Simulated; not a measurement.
Input and command of a plane-wave DFT calculation:

```yaml
crystal:
  lattice:
    - [4.15947, 0.0, 0.0]
    - [0.0, 4.15947, 0.0]
    - [0.0, 0.0, 4.22094]
  atoms:
    - { symbol: Rb, position: [0.5, 0.5, 0.5] }
    - { symbol: Au, position: [0.0, 0.0, 0.0] }
basis:
  ecutwfc: 420
kpoints:
  mp_grid: { grid: [8, 8, 8] }
hamiltonian:
  xc: lda
scf:
  occupations: { method: gaussian, width: 0.03 }
output:
  forces: true
  stress: true
  eigenvalues: true
```

```bash
dft run input.yaml --threads 1 --pin off --max-ram 2560MiB --backend cpu --events-out ev --progress --plain --runs-dir out
```

Processor: Intel(R) Xeon(R) 6975P-C (Granite Rapids), 1 thread, on a host shared with other jobs.

Question: How long does it run, and how much memory does it take?

Answer: About 2.4 s on 1 thread of Intel(R) Xeon(R) 6975P-C (Granite Rapids) (shared host), peak memory 0.4 GiB. It solves 18 bands at 75 k points (the mesh reduced by symmetry) with about 1383 plane waves, in 6 SCF iterations.
